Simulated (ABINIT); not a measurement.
## TaC in ABINIT: the effect of Hubbard term

The system is TaC.

```xyz
2
Lattice="0.0000 2.2230 2.2230 2.2230 0.0000 2.2230 2.2230 2.2230 0.0000" Properties=species:S:1:pos:R:3 pbc="T T T"
Ta    0.0000    0.0000    0.0000
C     2.2230    2.2230    2.2230
```

Alike in all runs:

- Program: ABINIT 10.8.3 (patched build)
- Task: projected density of states
- Functional: PBE
- Potentials or basis: JTH PAW PBE v2.0
- Cutoff: 517 eV
- k mesh: 10 × 10 × 10
- Occupations: fermi-dirac, width 0.05 eV
- Spin: no spin polarisation
- Double counting (usepawu): 1
- k mesh for the DOS: 14 × 14 × 14
- Fine-grid cutoff: 1034.03 eV

| Hubbard term | pressure (GPa) |
| --- | --- |
| Ta d U = 0 eV | ? |
| Ta d U = 2 eV | 12.1 |
| Ta d U = 4 eV | 17.7 |
| Ta d U = 6 eV | 23.6 |
| Ta d U = 8 eV | 29.7 |

Question: What does the run with Hubbard term Ta d U = 0 eV give?

Answer: Pressure 6.6 GPa.

Worked out: A straight line through the other rows of the pressure, of slope 2.94 GPa per eV, extrapolates to 6.1 GPa, against the run's 6.6.

Caveats: U without spin polarisation on a metal has little footing; the U is typed as a test and isn't derived for this compound; the pressure on the cell as given is tens of GPa (some runs).

Time and hardware: 5 timed runs behind this (inputs of 2 atoms) took 58 to 60 s of wall time each (median 59 s), on one thread of Arm Neoverse V2. Launch command: `abinit run.abi > log 2>&1`. The hosts were shared with other jobs.
